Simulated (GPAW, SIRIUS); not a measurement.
**Equation of state of HgF2 under PBEsol**

The structure is cubic, space group Fm-3m (No. 225). Conventional cell: a = 5.540 Å, b = 5.540 Å, c = 5.540 Å, α = 90.00°, β = 90.00°, γ = 90.00°. Hg (site symmetry m-3m) is surrounded by 8 F at 2.40 Å. F (site symmetry -43m) has 4 Hg at 2.40 Å as nearest neighbours.

The cell was scaled at fixed shape and fractions and run with SIRIUS, PseudoDojo 0.4.1 PBEsol standard (scalar relativistic), cutoff 1152 eV; PBEsol, k mesh 8 × 8 × 8 on the cell of 3 atoms, fermi-dirac occupations of 0.05 eV, no spin polarisation, no spin-orbit coupling. Energies are those that the program minimises, any entropy of the smearing included.

| V (Å³/atom) | energy over the lowest row (meV/atom) |
| --- | --- |
| 13.3191 | 15.924 |
| 13.6025 | 6.279 |
| 13.8859 | 1.144 |
| 14.1693 | 0.000 |
| 14.4527 | ? |
| 14.7361 | 7.911 |
| 15.0194 | 16.198 |

Fit the third-order Birch-Murnaghan form, give V0, B0 and B′, and predict the energy left open.

With y = (V0/V)^(2/3), E = E0 + (9 V0 B0/16) [(y - 1)³ B′ + (y - 1)² (6 - 4y)]. Least squares through the rows shown give V0 = 14.1141 Å³/atom, E0 = -0.068 meV, B0 = 101.8 GPa (1 eV/Å³ = 160.218 GPa) and B′ = 5.06, with a largest miss of 0.005 meV. At V = 14.4527 the form with these constants gives 2.392 meV; the run gave 2.392 meV an atom. Other set-ups at this level, from all their volumes (Å³/atom, GPa): GPAW, PAW data sets generated for this functional: V0 14.244, B0 101.2.

Wall times with 3 atoms in the input: PBEsol equation of state in GPAW, 3.3 min, on one thread of Arm Neoverse V2. Time covers all that its run computed. The hosts were shared with other jobs.
